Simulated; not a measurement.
The system is Al2Cu.

```
CELL_PARAMETERS angstrom
4.10518 0.00000 0.00000
0.00000 4.10518 0.00000
0.00000 0.00000 2.89131
ATOMIC_POSITIONS crystal
Cu 0.00000 0.00000 0.00000
Al 0.00000 0.50000 0.50000
Al 0.50000 0.00000 0.50000
```

The cell comes from a database or a generator and needn't be the stable form of this composition.

Base run:

* Program: an electronic-structure code
* Functional: LDA
* Potentials or basis: all-electron LAPW, scalar-relativistic
* Cutoff: 233 eV (chosen from the basis error)
* Basis error allowed: 0.002 eV/atom
* k mesh: 7 × 7 × 9
* Occupations: fermi-dirac, width 0.05 eV
* Spin: no spin polarisation

Its results: pressure -5.1 GPa.

**Question.** The run is repeated on the same cell with these changes: functional from LDA to r2SCAN. What comes out?

**Answer.** Pressure -2.1 GPa.

Wall time of the runs with 3 atoms in the input: LDA band structure, 8 s; r2SCAN band structure, 9.7 s. They ran on 2 threads of Arm Neoverse V2. Each time covers all that its run computed. The hosts were shared, and the program was a development build.
